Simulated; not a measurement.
**NaAuC$_{2}$: what symmetry allows forces and stress to be**

```
CELL_PARAMETERS angstrom
3.91043 0.00000 0.00000
0.00000 3.91043 0.00000
0.00000 0.00000 4.91124
ATOMIC_POSITIONS crystal
Na 0.50000 0.50000 0.41966
C 0.00000 0.00000 0.65689
C 0.00000 0.00000 0.39019
Au 0.00000 0.00000 0.03327
```

Theory: DFT PBE, scalar-relativistic, plane waves, PAW.

Plane waves to 420 eV, a k mesh through Γ of 8×8×6 on the computed 4-atom cell and Gaussian smearing (0.02 eV); no spin polarisation.

This distorted cell has space group P4mm, with 8 operations.

Without a calculation: in which directions can each atom feel a force?

A force must be left unchanged by every operation that keeps its atom in place, so it lies in the space that those operations leave fixed. Atoms that the group maps onto each other feel forces of one size.
```tsv
atom	site symmetry	operations at the site	equivalent to atom	allowed force (Cartesian)
Na1	4mm	8	1	along (0.00, 0.00, 1.00)
C2	4mm	8	2	along (0.00, 0.00, 1.00)
C3	4mm	8	3	along (0.00, 0.00, 1.00)
Au4	4mm	8	4	along (0.00, 0.00, 1.00)
```

That leaves 4 independent force components of 12, tied by 1 condition that the forces sum to zero, so 3 remain. A relaxation in this cell that keeps the symmetry moves the atoms in these directions alone.

And the stress tensor?

It must be invariant under the point group, which leaves 2 independent components: yz, xz, xy vanish; xx = yy.

Do the computed values obey this?

Yes. Forces (eV/Å):
```
Na1  0.000  0.000  0.254
C2   0.000  0.000 -7.312
C3   0.000  0.000 10.675
Au4  0.000  0.000 -3.617
```

Stress (GPa, compression positive, xx yy zz yz xz xy): -0.12 -0.12 35.21 0.00 0.00 0.00. The program imposes the same operations on density, forces and stress, so this confirms the analysis and is no independent test of the calculation.

Spin–orbit coupling is left out, which can shift energies with elements as heavy as these.

Timing: the PBE single point behind this (4 atoms in its input) took 23 s of wall time on one thread (processor not recorded). Launch command: `dft run input.yaml --threads 1 --pin off --max-ram 1331MiB --backend cpu --events-out ev --progress --plain --runs-dir out`. The program was a development build.
